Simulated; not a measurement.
CuI: deformation potentials from a series

```yaml
crystal:
  lattice:
    - [4.31000, 0.00000, 0.00000]
    - [-2.15500, 3.73257, 0.00000]
    - [0.00000, 0.00000, 7.09000]
  atoms:
    - { symbol: Cu, position: [0.33333, 0.66667, 0.00000] }
    - { symbol: Cu, position: [0.66667, 0.33333, 0.50000] }
    - { symbol: I, position: [0.33333, 0.66667, 0.38500] }
    - { symbol: I, position: [0.66667, 0.33333, 0.88500] }
```

Atoms are numbered in the order listed.

The geometry is COD entry 9008867, unchecked; take it as a test cell.

No spin–orbit coupling, which matters for the heavy atoms here.

Theory: DFT, LDA, all-electron LAPW, scalar-relativistic.

The runs use a Γ-centred 10×10×5 k mesh, Fermi–Dirac smearing of 0.05 eV, basis error target 0.5 meV/atom, no spin polarisation.

The cell is scaled evenly. Fractional coordinates are held (clamped ions).

Only quantities that a quadratic follows smoothly over the whole series are listed; rougher ones are left out.

```csv
ln(V/Vcell),direct gap at Γ (eV),smallest gap on mesh and path (eV)
-0.0619,1.087,1.087
-0.0202,0.974,0.974
-0.0101,0.948,0.948
0.0000,0.923,0.923
0.0100,0.898,0.898
0.0198,0.874,0.874
0.0392,0.829,0.829
0.0583,0.786,0.786
```

Task: Fit the series and give the slopes at zero strain.

Result: Least-squares fits y = p0 + p1 x + p2 x² to the rows give direct gap at Γ (eV): p1 = -2.49, p2 = 2.6; smallest gap on mesh and path (eV): p1 = -2.49, p2 = 2.6. So dEg/dln V = -2.5 eV for the direct gap at Γ, the fundamental gap of this crystal. Semilocal gaps are too small, but their slopes carry over better.

Task: One run, at ln(V/Vcell) = -0.0408, is withheld. Predict its row.

Result: The fits give 1.029, 1.029; the run gave 1.029, 1.029.

Cost: 9 timed runs behind this (inputs of 4 atoms) took 2.6 to 5.3 min of wall time each (median 3.2 min), on one thread of Arm Neoverse V2. Launch command: `dft run input.yaml --threads 1 --pin off --max-ram 4096MiB --backend cpu --events-out ev --progress --plain --runs-dir out`. The hosts were shared, and the program was a development build.
